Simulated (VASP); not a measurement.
MgSb, 2 atoms in the cell. It takes space group Fm-3m (No. 225, cubic). The conventional cell has a = 5.952 Å, b = 5.952 Å, c = 5.952 Å, α = 90.00°, β = 90.00°, γ = 90.00°. Sb (site symmetry m-3m) is surrounded by 6 Mg at 2.98 Å. Mg (site symmetry m-3m) is surrounded by 6 Sb at 2.98 Å. The cell comes from a database or a generator and needn't be the stable form of this composition.

```yaml
Program: VASP 6.6.1
Task: single point
Functional: LDA
Potentials_or_basis: VASP PAW LDA potentials, release 64 (Sb, Mg)
Cutoff: 520 eV
k_mesh: 8 × 8 × 8
Occupations: gaussian, width 0.02 eV
Spin: no spin polarisation
Further_INCAR_settings: ALGO = Normal; EDIFF = 1e-06; NBANDS = 10
```

Potentials or basis: VASP PAW LDA potentials, release 64 (Sb, Mg).

The run is started by

```bash
$ cat potpaw_LDA.64/Sb/POTCAR potpaw_LDA.64/Mg/POTCAR > POTCAR
$ mpirun -np 1 vasp_std > vasp.out
```

Hardware: 1 thread of Intel(R) Xeon(R) 6975P-C (Granite Rapids) (shared host).

Q: How long does it take, and how much memory?

A: Run time: 6.5 s on 1 thread of Intel(R) Xeon(R) 6975P-C (Granite Rapids) (shared host), peak memory 0.16 GiB. Counts: scf iterations 11, k points 29.
